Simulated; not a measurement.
CaNi2:

```
Ni Ca
1.0
     0.00000    3.56266    3.56266
     3.56266    0.00000    3.56266
     3.56266    3.56266    0.00000
Ni Ca
4 2
Direct
  0.12500 0.12500 0.62500
  0.12500 0.62500 0.12500
  0.62500 0.12500 0.12500
  0.12500 0.12500 0.12500
  0.75000 0.75000 0.75000
  0.50000 0.50000 0.50000
```

The cell is a database's computed one.

| Property | Result |
| --- | --- |
| Program | unnamed code |
| Task | relaxation of cell and atoms |
| Functional | PBE |
| Potentials or basis | built-in PAW |
| Cutoff | 420 eV (not typed: the program's choice for these potentials) |
| k mesh | 7 × 7 × 7 |
| Occupations | fermi-dirac, width 0.05 eV |
| Spin | collinear spin, ferromagnetic start |
| Starting moments | [1.0, 1.0, 1.0, 1.0, 0.0, 0.0] μB |

At the start: volume 15.07 Å³/atom.

Where does the relaxation end?

It ends after 4 steps and the volume is 15.53 Å³/atom (+3.0 %); space group Fd-3m (No. 227, to 0.05 Å); moment 0.00 μB per cell.

The path:
```csv
step,energy change (eV),largest force (eV/Å),volume (Å³)
1,0.0000,0.0000,90.44
2,-0.0240,0.0000,92.75
3,-0.0246,0.0000,93.20
4,-0.0250,0.0000,93.20
```

Final structure:
```yaml
crystal:
  lattice:
    - [0.00000, 3.59852, 3.59852]
    - [3.59852, 0.00000, 3.59852]
    - [3.59852, 3.59852, 0.00000]
  atoms:
    - { symbol: Ni, position: [0.12500, 0.12500, 0.62500] }
    - { symbol: Ni, position: [0.12500, 0.62500, 0.12500] }
    - { symbol: Ni, position: [0.62500, 0.12500, 0.12500] }
    - { symbol: Ni, position: [0.12500, 0.12500, 0.12500] }
    - { symbol: Ca, position: [0.75000, 0.75000, 0.75000] }
    - { symbol: Ca, position: [0.50000, 0.50000, 0.50000] }
```

Caveat: the plane-wave basis is chosen anew once the cell has moved, so the energies of steps on either side of that aren't comparable; the starting moments weren't kept.

Cost: the PBE cell relaxation behind this (6 atoms in its input) took 79 s of wall time on 2 threads of Intel Xeon at 2.5 GHz (Skylake/Cascade Lake), with a peak memory of 0.54 GiB. Launch command: `dft run input.yaml --threads 2 --pin off --max-ram 5632MiB --backend cpu --events-out ev --progress --plain --runs-dir out`. The host was shared with other jobs. The program was a development build.
